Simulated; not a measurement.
Debugging a calculation of Ta$_{2}$Si

Intended: Ta$_{2}$Si, PBE, plane waves and PAW. The input:

```yaml
crystal:
  lattice:
    - [-3.0877629443, 3.0877629443, 2.5236412193]
    - [3.0877629443, -3.0877629443, 2.5236412193]
    - [3.0877629443, 3.0877629443, -2.5236412193]
  atoms:
    - { symbol: Ta, position: [0.66359321, 0.83640679, 0.5] }
    - { symbol: Ta, position: [0.83640679, 0.33640679, 0.17281358] }
    - { symbol: Ta, position: [0.33640679, 0.16359321, 0.5] }
    - { symbol: Ta, position: [0.16359321, 0.66359321, 0.82718642] }
    - { symbol: Si, position: [0.25, 0.25, 0.0] }
    - { symbol: Si, position: [0.75, 0.75, 0.0] }
basis:
  ecutwfc: 420
kpoints:
  mp_grid: { grid: [10, 10, 10] }
hamiltonian:
  xc: scan2
scf:
  occupations: { method: gaussian, width: 0.1 }
output:
  forces: true
  stress: true
  eigenvalues: true
```

Command:

```bash
dft run input.yaml --threads 1 --pin off --max-ram 2560MiB --backend cpu --events-out ev --progress --plain --runs-dir out
```

From the log:

```text
Error: YAML parse error: error: line 18 column 7: hamiltonian.xc: unknown variant `scan2`, expected one of `lda`, `lda-pw`, `pw92`, `pbe`, `pbesol`, `rpbe`, `revpbe`, `blyp`, `pbe0`, `revpbe0`, `b3lyp`, `b3lyp5`, `hse06`, `wpbeh`, `hiss`, `lc_wpbe`, `cam_b3lyp`, `hf`, `r2scan`, `r2scanh`, `r2scan0`, `r2scan50`
  --> <input>:18:7
   |
16 |   mp_grid: { grid: [10, 10, 10] }
17 | hamiltonian:
18 |   xc: scan2
   |       ^ hamiltonian.xc: unknown variant `scan2`, expected one of `lda`, `lda-pw`, `pw92`, `pbe`, `pbesol`, `rpbe`, `revpbe`, `blyp`, `pbe0`, `revpbe0`, `b3lyp`, `b3lyp5`, `hse06`, `wpbeh`, `hiss`, `lc_wpbe`, `cam_b3lyp`, `hf`, `r2scan`, `r2scanh`, `r2scan0`, `r2scan50`
19 | scf:
20 |   occupations: { method: gaussian, width: 0.1 }
   |
```

Task: Which fault does the input hold?
A. A functional's name that the program doesn't know
B. Lattice vectors converted from bohr twice
C. An atom left out of the cell, with fixed occupations
D. An unconverged density accepted at the iteration limit
E. Cartesian positions typed as fractional ones

Result: A. The name isn't in the program's list. The cure is a listed name.

Mended input, as a difference:

```diff
 hamiltonian:
-  xc: scan2
+  xc: pbe
```

Result of the mended run: a pressure of 2.79 GPa, a largest force of 0.073 eV/Å, no gap.

The mended run took 19 s on 1 thread of Intel(R) Xeon(R) Processor @ 2.70GHz (shared host), peak memory 0.54 GiB.